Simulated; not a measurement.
**CdTe (zincblende): equation of state and elastic constants**

Aim: the bulk modulus of CdTe (zincblende) from energies at several volumes around the relaxed one, then the elastic tensor.

Program: an electronic-structure code. Level of theory: DFT r²SCAN, scalar-relativistic, plane waves, PAW. These are calculated values, not measurements.

1 further run of the same task is left out (set aside as unsound or not needed).

**The experiment to reproduce.**

**Q: What is the structure, and how large is the cell?**

A: The phase is cubic zinc blende, space group $F\bar{4}3m$, and the compiled cell edge at room temperature is $a = 6.4805 \pm 0.0004$ Å [1]. A static, zero-kelvin cell should be smaller by several thousandths of an ångström, because thermal expansion and zero-point motion both enlarge the measured one; that is well beyond the quoted uncertainty. In a nanocrystalline quantum-dot film on ZMO/CdS, annealed at low temperature, electron microscopy gives a (111) spacing of about $0.369$ nm [13]. This is a little over 1% below the spacing implied by the bulk cell, and is a doubtful guide to the ideal crystal.

**Q: What are the band gap and the nearby optical energies?**

A: The compiled gap is $1.606$ eV at 2 K [3], and the free-exciton binding energy is $10$ meV [6]. An exciton line therefore lies below the gap by that amount. Spin-orbit splitting raises the valence-band top, so a calculation without it should give a gap larger by about $0.3$ eV, other things being equal. Zero-point motion lowers the measured gap further. The $E_1$ transition is put at $3.44$ eV at 77 K and $3.28$ eV at room temperature [5], a fall of $0.16$ eV on warming.

**Q: What are the zone-centre phonons and the dielectric constants?**

A: Compiled room-temperature Raman values are $140$ cm$^{-1}$ for the TO mode and $169$ cm$^{-1}$ for the LO mode [2]. A second compilation has $140$ and $170$ cm$^{-1}$ [5], and infrared reflectivity also gives $140$ cm$^{-1}$ for TO [10]. The static relative permittivity is $10.2$ [4] and the high-frequency constant $7.2$ [7], both at room temperature. With the TO and LO frequencies above, they satisfy the Lyddane–Sachs–Teller relation to within a few per cent. Like the other figures from reference works, these suit a general comparison better than a fine test.

**Q: How stiff is the crystal, and how do its bands respond to shear?**

A: The compiled elastic constants are $C_{11} = 53.3$, $C_{12} = 36.5$ and $C_{44} = 20.4$ GPa [9]. The first two imply a bulk modulus of about $42$ GPa, as also tabulated [8]. For the valence-band shear deformation potential $b$, one paper quotes two earlier experimental results, $-1.05 \pm 0.01$ eV and $1.24$ eV, the second printed without a minus sign [12]. Their magnitudes differ by roughly $0.2$ eV. The same paper describes its own result as close to the first [12].

**Q: What happens under pressure?**

A: In a Bridgman-grown n-type single crystal compressed at room temperature, resistivity, carrier density and mobility change abruptly at about $4$ GPa [11]. The authors assign this to the transition to the rock-salt phase and find it in agreement with X-ray diffraction [11]. An onset seen on compression can lie above the equilibrium pressure that calculated enthalpies give.

Sources

[1] a printed reference work, on crystal structures and unit cells of minerals
[2] a printed reference work, on zone-centre phonons in semiconductors and insulators
[3] a printed reference work, on properties of compound semiconductors and elemental semiconductors
[4] a printed reference work, on semiconductor lattice properties for microwave transistors
[5] a printed reference work, on Raman scattering in narrow gap semiconductors
[6] a printed reference work, on luminescence-related properties of II-VI compound semiconductors
[7] a printed reference work, on mercury cadmium telluride alloy properties for infrared detectors
[8] a printed reference work, on semiconductor families for infrared photodetectors
[9] a printed reference work, on elastic constants of cubic semiconductor crystals
[10] a printed reference work, on infrared lattice optical properties of polar semiconductors
[11] "Hall-effect and resistivity measurements in CdTe and ZnTe at high pressure: Electronic structure of impurities in the zincblende phase and the semi-metallic or metallic character of the high-pressure phases" (2010, arXiv:1009.4304)
[12] "Angle-resolved optically detected magnetic resonance as a tool for strain determination in nanostructures" (2021, arXiv:2106.06451)
[13] "Study on the Aqueous CdTe Quantum Dots Solar Device Deposited by Blade Coating on Magnesium Zinc Oxide Window Layer" (2022, doi:10.3390/nano12091523)

The values used for the comparison:

From “Multiscale insight into the Cd1-xZnxTe vibrational-mechanical properties -- High-pressure experiments and ab initio calculations”, 2023, arxiv:2306.14539, for a powder of CdTe: bulk modulus 42 ± 2 GPa.

The runs below are set against these values where they give the same quantity.

## (1) The structure to begin with

Symmetry: F-43m, No. 216, cubic system. Conventional cell: a = 6.557 Å, b = 6.557 Å, c = 6.557 Å, α = 90.00°, β = 90.00°, γ = 90.00°. Cd (site symmetry -43m) has 4 Te at 2.84 Å as nearest neighbours. Around Te (site symmetry -43m) lie 4 Cd at 2.84 Å.

Structure file:

```
Cd Te
1.0
     0.00000    3.27872    3.27872
     3.27872    0.00000    3.27872
     3.27872    3.27872    0.00000
Cd Te
1 1
Direct
  0.00000 0.00000 0.00000
  0.25000 0.25000 0.25000
```

This cell comes from an earlier session at r²SCAN: 35.246 Å³/atom at 0.00 GPa, on a 10×10×10 mesh.

Volume factors to run: 0.980, 1.020, 0.960, 1.040, 1.070.

## (2) Scaling the volume by 0.980

The input, input.yaml:

```yaml
crystal:
  lattice:
    - [0.0, 3.2567191586, 3.2567191586]
    - [3.2567191586, 0.0, 3.2567191586]
    - [3.2567191586, 3.2567191586, 0.0]
  atoms:
    - { symbol: Cd, position: [0.0, 0.0, 0.0] }
    - { symbol: Te, position: [0.25, 0.25, 0.25] }
basis:
  ecutwfc: 500
  ecutrho_ratio: 4
kpoints:
  mp_grid: { grid: [10, 10, 10] }
hamiltonian:
  xc: r2scan
scf:
  occupations: { method: gaussian, width: 0.05 }
output:
  forces: true
  stress: true
  eigenvalues: true
```

Started as:

```sh
dft run input.yaml --threads 4 --pin off --max-ram 7168MiB --backend cpu --events-out ev --progress --plain --runs-dir out
```

The program printed (excerpt; [...] marks lines left out):

```text
Warning: RAYON_NUM_THREADS=4 ignored (pool sized by the plan → 4); use --threads N
[...]
Pseudopotentials: kind: paw
Pseudopotential: Cd, paw, valence charge 20, recommended cutoff 500 eV (meta_gga), Cd.paw
Pseudopotential: Te, paw, valence charge 16, recommended cutoff 500 eV (meta_gga), Te.paw
Functional definition: r2SCAN
[...]
Crystal: 2 atoms, lattice volume = 69.083 Å³
Basis set: ecut = 500 eV, 1807 PW (Γ), exchange–correlation on 144×144×144 points (64 copies of the dense FFT grid, shifted against one another)
Bands: 22, of which v1, the nominal top of the filled ones, is band 18 counted from 1 (17 counted from 0)
Symmetry: 24 space group operations
Space group: F-43m (ITA 216), of the structure as read, at distance tolerance 4.1e-5 Å
k-points: 47 of 1000 (time reversal used)
[...]
SCF iter   1: F=—  HF=-15264.130267 eV  |F-HF|=—  |Δ(HF+E_count)|=         —  Δρ=4.42e-3  dr2=8.53e-3  dr2_τ=1.07e-2  ethr=1.77e-3  ⟨swp⟩=6.0  Hψ=4925  notcnv=0
[...]
SCF iter   6: F=-15264.136997 eV  HF=-15264.136997 eV  |F-HF|=5.68e-9  |Δ(HF+E_count)|=   2.16e-7  Δρ=5.37e-6  dr2=7.01e-9  dr2_τ=1.03e-9  ethr=2.78e-10  ⟨swp⟩=6.9  Hψ=4617  notcnv=0
[...]
SCF converged after 6 iterations
Free energy (F): -15264.136997 eV
[...]
E sigma→0 (E₀):  -15264.136997 eV
Fermi energy:    7.613999 eV
[...]
--- Forces (eV/Å), atoms counted from 1 ---
  atom   1  Cd     0.00000000    -0.00000000    -0.00000000
  atom   2  Te    -0.00000000     0.00000000     0.00000000
[...]
--- Stress (GPa, compression-positive) ---
        0.856542       0.000000      -0.000000
        0.000000       0.856542       0.000000
       -0.000000       0.000000       0.856542
  P = ⅓ Tr σ = 0.8565 GPa (8.565 kbar)
--- Band table (eV; the first three rows and the last of 47) ---
  k-point 0: bands = ["-97.9059", "-58.0579", "-58.0579", "-58.0579", "-29.7387", "-29.7387", "-29.7387", "-29.7279", "-29.7279", "-4.4343", "-1.5427", "-1.5427", "-1.5427", "-1.2746", "-1.2746", "6.9974", "6.9974", "6.9974", "8.2283", "12.0623", "12.0623", "12.0623"]
[...]
```

Wall time 4.4 s (4 threads of Arm Neoverse V1, shared host); peak memory 0.61 GiB.

In short: volume 34.541 Å³/atom, pressure 0.86 GPa, mesh gap 1.23 eV.

## (3) At 1.020 of the relaxed volume

input.yaml: that of step 2 with these lines changed.

```diff
@@ -2,5 +2,5 @@
   lattice:
-    - [0.0, 3.2567191586, 3.2567191586]
-    - [3.2567191586, 0.0, 3.2567191586]
-    - [3.2567191586, 3.2567191586, 0.0]
+    - [0.0, 3.3004387266, 3.3004387266]
+    - [3.3004387266, 0.0, 3.3004387266]
+    - [3.3004387266, 3.3004387266, 0.0]
   atoms:
```

Started as:

```sh
dft run input.yaml --threads 4 --pin off --max-ram 7168MiB --backend cpu --events-out ev --progress --plain --runs-dir out
```

The program printed (excerpt; [...] marks lines left out):

```text
Warning: RAYON_NUM_THREADS=4 ignored (pool sized by the plan → 4); use --threads N
[...]
[... 4 set-up lines as earlier in the session ...]
[...]
Crystal: 2 atoms, lattice volume = 71.903 Å³
Basis set: ecut = 500 eV, 1837 PW (Γ), exchange–correlation on 144×144×144 points (64 copies of the dense FFT grid, shifted against one another)
Bands: 22, of which v1, the nominal top of the filled ones, is band 18 counted from 1 (17 counted from 0)
[... 1 set-up line as earlier in the session ...]
Space group: F-43m (ITA 216), of the structure as read, at distance tolerance 4.2e-5 Å
k-points: 47 of 1000 (time reversal used)
[...]
SCF iter   1: F=—  HF=-15264.131357 eV  |F-HF|=—  |Δ(HF+E_count)|=         —  Δρ=4.34e-3  dr2=8.43e-3  dr2_τ=1.06e-2  ethr=1.77e-3  ⟨swp⟩=6.1  Hψ=4927  notcnv=0
[...]
SCF iter   6: F=-15264.137317 eV  HF=-15264.137317 eV  |F-HF|=4.81e-9  |Δ(HF+E_count)|=   1.90e-7  Δρ=6.02e-6  dr2=9.54e-9  dr2_τ=1.12e-9  ethr=2.78e-10  ⟨swp⟩=6.9  Hψ=4534  notcnv=0
[...]
SCF converged after 6 iterations
Free energy (F): -15264.137317 eV
[...]
E sigma→0 (E₀):  -15264.137317 eV
Fermi energy:    7.003747 eV
[...]
--- Forces (eV/Å), atoms counted from 1 ---
  atom   1  Cd     0.00000000    -0.00000000     0.00000000
  atom   2  Te    -0.00000000     0.00000000    -0.00000000
[...]
--- Stress (GPa, compression-positive) ---
       -0.759689       0.000000      -0.000000
       -0.000000      -0.759689       0.000000
        0.000000       0.000000      -0.759689
  P = ⅓ Tr σ = -0.7597 GPa (-7.597 kbar)
--- Band table (eV; the first three rows and the last of 47) ---
  k-point 0: bands = ["-98.3716", "-58.5238", "-58.5238", "-58.5238", "-30.1991", "-30.1991", "-30.1991", "-30.1898", "-30.1898", "-4.7565", "-1.9692", "-1.9692", "-1.9692", "-1.7309", "-1.7309", "6.4512", "6.4512", "6.4512", "7.5538", "11.5389", "11.5389", "11.5389"]
[...]
```

Wall time 4.4 s (4 threads of Arm Neoverse V1, shared host); peak memory 0.61 GiB.

Read off: volume 35.951 Å³/atom, pressure -0.76 GPa, mesh gap 1.10 eV.

## (4) At 0.960 of the relaxed volume

input.yaml: that of step 3 with these lines changed.

```diff
@@ -2,5 +2,5 @@
   lattice:
-    - [0.0, 3.3004387266, 3.3004387266]
-    - [3.3004387266, 0.0, 3.3004387266]
-    - [3.3004387266, 3.3004387266, 0.0]
+    - [0.0, 3.2344121629, 3.2344121629]
+    - [3.2344121629, 0.0, 3.2344121629]
+    - [3.2344121629, 3.2344121629, 0.0]
   atoms:
```

Started as:

```sh
dft run input.yaml --threads 4 --pin off --max-ram 7168MiB --backend cpu --events-out ev --progress --plain --runs-dir out
```

The program printed (excerpt; [...] marks lines left out):

```text
Warning: RAYON_NUM_THREADS=4 ignored (pool sized by the plan → 4); use --threads N
[...]
[... 4 set-up lines as earlier in the session ...]
[...]
Crystal: 2 atoms, lattice volume = 67.673 Å³
Basis set: ecut = 500 eV, 1759 PW (Γ), exchange–correlation on 144×144×144 points (64 copies of the dense FFT grid, shifted against one another)
Bands: 22, of which v1, the nominal top of the filled ones, is band 18 counted from 1 (17 counted from 0)
[... 2 set-up lines as earlier in the session ...]
k-points: 47 of 1000 (time reversal used)
[...]
SCF iter   1: F=—  HF=-15264.118083 eV  |F-HF|=—  |Δ(HF+E_count)|=         —  Δρ=4.46e-3  dr2=8.54e-3  dr2_τ=1.07e-2  ethr=1.77e-3  ⟨swp⟩=6.1  Hψ=4935  notcnv=0
[...]
SCF iter   6: F=-15264.125339 eV  HF=-15264.125339 eV  |F-HF|=6.04e-9  |Δ(HF+E_count)|=   2.20e-7  Δρ=5.29e-6  dr2=6.84e-9  dr2_τ=1.14e-9  ethr=2.78e-10  ⟨swp⟩=6.9  Hψ=4593  notcnv=0
[...]
SCF converged after 6 iterations
Free energy (F): -15264.125339 eV
[...]
E sigma→0 (E₀):  -15264.125339 eV
Fermi energy:    7.939527 eV
[...]
--- Forces (eV/Å), atoms counted from 1 ---
  atom   1  Cd     0.00000000     0.00000000    -0.00000000
  atom   2  Te    -0.00000000     0.00000000     0.00000000
[...]
--- Stress (GPa, compression-positive) ---
        1.812500      -0.000000      -0.000000
        0.000000       1.812500       0.000000
       -0.000000       0.000000       1.812500
  P = ⅓ Tr σ = 1.8125 GPa (18.125 kbar)
--- Band table (eV; the first three rows and the last of 47) ---
  k-point 0: bands = ["-97.6611", "-57.8131", "-57.8131", "-57.8131", "-29.4946", "-29.4946", "-29.4946", "-29.4830", "-29.4830", "-4.2646", "-1.3195", "-1.3195", "-1.3195", "-1.0350", "-1.0350", "7.2896", "7.2896", "7.2896", "8.5874", "12.3399", "12.3399", "12.3399"]
[...]
```

Wall time 4.2 s (4 threads of Arm Neoverse V1, shared host); peak memory 0.61 GiB.

Read off: volume 33.837 Å³/atom, pressure 1.81 GPa, gap on the mesh 1.30 eV.

## (5) Volume × 1.040

input.yaml: that of step 4 with these lines changed.

```diff
@@ -2,5 +2,5 @@
   lattice:
-    - [0.0, 3.2344121629, 3.2344121629]
-    - [3.2344121629, 0.0, 3.2344121629]
-    - [3.2344121629, 3.2344121629, 0.0]
+    - [0.0, 3.3218707474, 3.3218707474]
+    - [3.3218707474, 0.0, 3.3218707474]
+    - [3.3218707474, 3.3218707474, 0.0]
   atoms:
@@ -21 +21,5 @@
   eigenvalues: true
+  write_density: true
+  write_potential: true
+  elf: true
+  volumetric_format: npy
```

Started as:

```sh
dft run input.yaml --threads 4 --pin off --max-ram 7168MiB --backend cpu --events-out ev --progress --plain --runs-dir out
```

The program printed (excerpt; [...] marks lines left out):

```text
Warning: RAYON_NUM_THREADS=4 ignored (pool sized by the plan → 4); use --threads N
[...]
[... 4 set-up lines as earlier in the session ...]
[...]
Crystal: 2 atoms, lattice volume = 73.313 Å³
Basis set: ecut = 500 eV, 1837 PW (Γ), exchange–correlation on 144×144×144 points (64 copies of the dense FFT grid, shifted against one another)
Bands: 22, of which v1, the nominal top of the filled ones, is band 18 counted from 1 (17 counted from 0)
[... 2 set-up lines as earlier in the session ...]
k-points: 47 of 1000 (time reversal used)
[...]
SCF iter   1: F=—  HF=-15264.121844 eV  |F-HF|=—  |Δ(HF+E_count)|=         —  Δρ=4.30e-3  dr2=8.35e-3  dr2_τ=1.06e-2  ethr=1.77e-3  ⟨swp⟩=6.2  Hψ=4947  notcnv=0
[...]
SCF iter   6: F=-15264.127573 eV  HF=-15264.127573 eV  |F-HF|=2.29e-9  |Δ(HF+E_count)|=   1.72e-7  Δρ=6.07e-6  dr2=1.09e-8  dr2_τ=1.15e-9  ethr=2.78e-10  ⟨swp⟩=11.1  Hψ=7364  notcnv=0
[...]
SCF converged after 6 iterations
Free energy (F): -15264.127573 eV
[...]
E sigma→0 (E₀):  -15264.127573 eV
Fermi energy:    6.717461 eV
[...]
--- Forces (eV/Å), atoms counted from 1 ---
  atom   1  Cd     0.00000000    -0.00000000     0.00000000
  atom   2  Te    -0.00000000     0.00000000     0.00000000
[...]
--- Stress (GPa, compression-positive) ---
       -1.440730       0.000000      -0.000000
        0.000000      -1.440730       0.000000
       -0.000000       0.000000      -1.440730
  P = ⅓ Tr σ = -1.4407 GPa (-14.407 kbar)
--- Band table (eV; the first three rows and the last of 47) ---
  k-point 0: bands = ["-98.5932", "-58.7456", "-58.7456", "-58.7456", "-30.4164", "-30.4164", "-30.4164", "-30.4077", "-30.4077", "-4.9095", "-2.1730", "-2.1730", "-2.1730", "-1.9484", "-1.9484", "6.1956", "6.1956", "6.1956", "7.2367", "11.2920", "11.2920", "11.2920"]
[...]
```

Wall time 5.9 s (4 threads of Arm Neoverse V1, shared host); peak memory 0.62 GiB.

This gives: volume 36.656 Å³/atom, pressure -1.44 GPa, mesh gap 1.04 eV.

Axes a, b and c in the maps are those of this run's conventional cell (a, b, c = 6.644, 6.644, 6.644 Å).

Density in a lattice plane of the grid's cell (edges 6.64 and 6.64 Å, at 0.000 of the third edge), which holds Cd.

Ten even steps from ' ' (0.01 e/Å³) to '@' (26.50 e/Å³):
```
**==..                                      ..==
....                                          ..
                                                
                                                
                                                
                                                
                                                
                      ......                    
                    ..==**==..                  
                    ::##@@##::                  
                    ..==**==..                  
                      ......                    
                                                
                                                
                                                
                                                
                                                
....                                          ..
**==..                                      ..==
@@##::                                      ::##
```
Columns run along the first of these edges and rows up along the second, over one cell in 24 and 20 even steps from the bottom left corner. Atoms in the plane (fractional): Cd at (0.00, 0.00), Cd at (0.50, 0.50).

ELF in the same plane.

Values, 12 rows by 12 columns:
```
0.55 0.39 0.16 0.19 0.12 0.03 0.01 0.03 0.12 0.19 0.16 0.39
0.19 0.16 0.27 0.44 0.36 0.12 0.04 0.12 0.36 0.44 0.27 0.16
0.11 0.19 0.44 0.55 0.44 0.19 0.11 0.19 0.44 0.55 0.44 0.19
0.04 0.12 0.36 0.44 0.27 0.16 0.19 0.16 0.27 0.44 0.36 0.12
0.01 0.03 0.12 0.19 0.16 0.39 0.55 0.39 0.16 0.19 0.12 0.03
0.01 0.01 0.04 0.11 0.19 0.55 0.92 0.55 0.19 0.11 0.04 0.01
0.01 0.03 0.12 0.19 0.16 0.39 0.55 0.39 0.16 0.19 0.12 0.03
0.04 0.12 0.36 0.44 0.27 0.16 0.19 0.16 0.27 0.44 0.36 0.12
0.11 0.19 0.44 0.55 0.44 0.19 0.11 0.19 0.44 0.55 0.44 0.19
0.19 0.16 0.27 0.44 0.36 0.12 0.04 0.12 0.36 0.44 0.27 0.16
0.55 0.39 0.16 0.19 0.12 0.03 0.01 0.03 0.12 0.19 0.16 0.39
0.92 0.55 0.19 0.11 0.04 0.01 0.01 0.01 0.04 0.11 0.19 0.55
```
Columns run along the first of these edges and rows up along the second, over one cell in 12 and 12 even steps from the bottom left corner. Atoms in the plane (fractional): Cd at (0.00, 0.00), Cd at (0.50, 0.50).

Both are smooth fields of the valence electrons: close to the nuclei they are not physical.

The highest ELF values outside the cores: 0.71 on the Te–Cd line, 1.3 Å from Te.

ELF in the plane through atom 1 (Cd) and two of its nearest Te neighbours, 7.2 Å on a side, that atom in the middle and its first bond to the right.

Ten even steps from '0' (0.00) to '9' (0.92):
```
2211466555567641000000000
5422575411246752000000000
8532575100035653000000000
7532575200135652000000000
4322576543457641000011111
2111367767776421012455655
1110135665321111135666677
0000001221233321257654456
0000000112467642267520024
0000000123589852266400103
0000000112467642266520024
0000000111234321257654456
3100000011111111146777776
6310000000111100013455321
6520000000000000000111134
6631000000000000000012357
6631000000000000000012368
6630000000000000000011245
6410001233322100000011123
```
Atoms in the plane (Å from the middle): Te (-1.0, 2.7), Cd (0.0, 0.0), Te (2.9, 0.0).

## (6) At 1.070 of the relaxed volume

The input, input.yaml:

```yaml
crystal:
  lattice:
    - [0.0, 3.3535095159, 3.3535095159]
    - [3.3535095159, 0.0, 3.3535095159]
    - [3.3535095159, 3.3535095159, 0.0]
  atoms:
    - { symbol: Cd, position: [0.0, 0.0, 0.0] }
    - { symbol: Te, position: [0.25, 0.25, 0.25] }
basis:
  ecutwfc: 500
  ecutrho_ratio: 4
kpoints:
  mp_grid: { grid: [10, 10, 10] }
hamiltonian:
  xc: r2scan
scf:
  occupations: { method: gaussian, width: 0.05 }
output:
  forces: true
  stress: true
  eigenvalues: true
```

Started as:

```sh
dft run input.yaml --threads 4 --pin off --max-ram 7168MiB --backend cpu --events-out ev --progress --plain --runs-dir out
```

The program printed (excerpt; [...] marks lines left out):

```text
Warning: RAYON_NUM_THREADS=4 ignored (pool sized by the plan → 4); use --threads N
[...]
[... 4 set-up lines as earlier in the session ...]
[...]
Crystal: 2 atoms, lattice volume = 75.427 Å³
Basis set: ecut = 500 eV, 1917 PW (Γ), exchange–correlation on 144×144×144 points (64 copies of the dense FFT grid, shifted against one another)
Bands: 22, of which v1, the nominal top of the filled ones, is band 18 counted from 1 (17 counted from 0)
[... 2 set-up lines as earlier in the session ...]
k-points: 47 of 1000 (time reversal used)
[...]
SCF iter   1: F=—  HF=-15264.097089 eV  |F-HF|=—  |Δ(HF+E_count)|=         —  Δρ=4.25e-3  dr2=8.24e-3  dr2_τ=1.06e-2  ethr=1.77e-3  ⟨swp⟩=6.1  Hψ=4943  notcnv=0
[...]
SCF iter   6: F=-15264.102539 eV  HF=-15264.102539 eV  |F-HF|=3.28e-9  |Δ(HF+E_count)|=   1.37e-7  Δρ=5.67e-6  dr2=1.33e-8  dr2_τ=9.96e-10  ethr=2.78e-10  ⟨swp⟩=6.9  Hψ=4460  notcnv=0
[...]
SCF converged after 6 iterations
Free energy (F): -15264.102539 eV
[...]
E sigma→0 (E₀):  -15264.102539 eV
Fermi energy:    6.309578 eV
[...]
--- Forces (eV/Å), atoms counted from 1 ---
  atom   1  Cd     0.00000000    -0.00000000     0.00000000
  atom   2  Te    -0.00000000     0.00000000     0.00000000
[...]
--- Stress (GPa, compression-positive) ---
       -2.327894       0.000000      -0.000000
       -0.000000      -2.327894       0.000000
        0.000000       0.000000      -2.327894
  P = ⅓ Tr σ = -2.3279 GPa (-23.279 kbar)
--- Band table (eV; the first three rows and the last of 47) ---
  k-point 0: bands = ["-98.9128", "-59.0654", "-59.0654", "-59.0654", "-30.7276", "-30.7276", "-30.7276", "-30.7199", "-30.7199", "-5.1299", "-2.4678", "-2.4678", "-2.4678", "-2.2621", "-2.2621", "5.8321", "5.8321", "5.8321", "6.7841", "10.9384", "10.9384", "10.9384"]
[...]
```

Run time: 4.6 s. Hardware: 4 threads of Arm Neoverse V1, shared host; peak memory 0.62 GiB.

Read off: volume 37.714 Å³/atom, pressure -2.33 GPa, mesh gap 0.95 eV.

## (7) The fit

Energies have the smearing extrapolated to zero and count from the lowest point.

| volume (Å³/atom) | energy (meV/atom) | pressure (GPa) | gap (eV) |
| --- | --- | --- | --- |
| 33.837 | 7.69 | 1.81 | 1.30 |
| 34.541 | 1.86 | 0.86 | 1.23 |
| 35.246 | 0.00 | 0.00 | 1.17 |
| 35.951 | 1.70 | -0.76 | 1.10 |
| 36.656 | 6.57 | -1.44 | 1.04 |
| 37.714 | 19.09 | -2.33 | 0.95 |

volume (Å³/atom), energy (meV/atom) and a bar:
```
    33.84        7.7 ############
    34.54        1.9 ###
    35.25        0.0 
    35.95        1.7 ###
    36.66        6.6 ##########
    37.71       19.1 ##############################
```

[end of part 1 of 2]
